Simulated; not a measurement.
Calculated field gradients at the nuclei for SbICl2F6

The cell is a COD entry, ions relaxed with PBE at fixed cell.

Space group Cmce (No. 64); a = 10.7510, b = 12.0870, c = 12.9820 Å.

| site | Wyckoff | site symmetry | x | y | z |
| --- | --- | --- | --- | --- | --- |
| Sb | 8f | m.. | 0.5000 | 0.7038 | 0.9391 |
| I | 8e | .2. | 0.2500 | 0.0891 | 0.2500 |
| Cl | 16g | 1 | 0.1615 | 0.9636 | 0.3617 |
| F17 | 8f | m.. | 0.5000 | 0.8482 | 0.9996 |
| F21 | 16g | 1 | 0.6285 | 0.6577 | 0.0304 |
| F29 | 16g | 1 | 0.6260 | 0.7566 | 0.8417 |
| F37 | 8f | m.. | 0.5000 | 0.5658 | 0.8684 |

One atom of each set is listed; the run and its k-mesh use a cell of 40 atoms with edges of 8.09, 8.09, 12.98 Å.

Method: Kohn–Sham DFT, PBE, plane waves and PAW, scalar-relativistic, 420 eV cutoff, Γ-centred 3×3×2 k-points, Fermi–Dirac smearing 0.02 eV.

Conventions: |V_zz| ≥ |V_yy| ≥ |V_xx|, η = (V_xx − V_yy)/V_zz, C_Q = eQV_zz/h.

¹²³Sb: I = 7/2, Q = -692.0 mb; 127I: I = 5/2, Q = -688.2 mb; ³⁵Cl: I = 3/2, Q = -81.12 mb. Nuclear quadrupole moments: year-2017 set (Pyykkö).

Task: What field gradients does the calculation give at each kind of site?

Result: 

```json
{"site": "Sb", "atoms": "4", "first shell": "6 F at 1.90–1.96 Å", "V_xx, V_yy, V_zz (10²¹ V/m²)": "1.30, 2.70, -4.00", "η": "0.35", "C_Q (MHz)": "66.9"}
{"site": "I", "atoms": "4", "first shell": "2 Cl at 2.30 Å, angle 98°", "V_xx, V_yy, V_zz (10²¹ V/m²)": "75.2, 108.8, -184.1", "η": "0.18", "C_Q (MHz)": "3063"}
{"site": "Cl", "atoms": "8", "first shell": "1 I at 2.30 Å", "V_xx, V_yy, V_zz (10²¹ V/m²)": "-15.98, -25.5, 41.5", "η": "0.23", "C_Q (MHz)": "-81.4"}
{"site": "F17", "atoms": "4", "first shell": "1 Sb at 1.91 Å", "V_xx, V_yy, V_zz (10²¹ V/m²)": "-8.04, -8.59, 16.63", "η": "0.03", "C_Q (MHz)": "–"}
{"site": "F21", "atoms": "8", "first shell": "1 Sb at 1.90 Å", "V_xx, V_yy, V_zz (10²¹ V/m²)": "-8.48, -8.75, 17.23", "η": "0.02", "C_Q (MHz)": "–"}
{"site": "F29", "atoms": "8", "first shell": "1 Sb at 1.96 Å", "V_xx, V_yy, V_zz (10²¹ V/m²)": "-7.47, -9.31, 16.79", "η": "0.11", "C_Q (MHz)": "–"}
{"site": "F37", "atoms": "4", "first shell": "1 Sb at 1.90 Å", "V_xx, V_yy, V_zz (10²¹ V/m²)": "-8.47, -9.01, 17.48", "η": "0.03", "C_Q (MHz)": "–"}
```

At F17, F21, F29 and F37 V_zz points along its bond to Sb (within 5°) in each case. At I V_zz stands upright on the plane of its two bonds (within 2°). At Cl V_zz points along its bond to I (within 1°).

F has no stable isotope with a ground-state quadrupole moment in the table, so no C_Q is given.

Without spin–orbit coupling the gradients at and beside I can be off by some per cent, at some sites by more. With these PAW files V_zz is typically within 2 to 3 % of all-electron values, but misses above 10 % occur on Sb.

The relaxation (7 steps) took 3.3 min of wall time (13 min of CPU time) and 4 GiB at its peak, on 4 threads of Arm Neoverse V2 (aarch64; 8 cores open to the job, memory cap 8.0 GiB, no GPU), a shared host with a load of 0.6 a core.
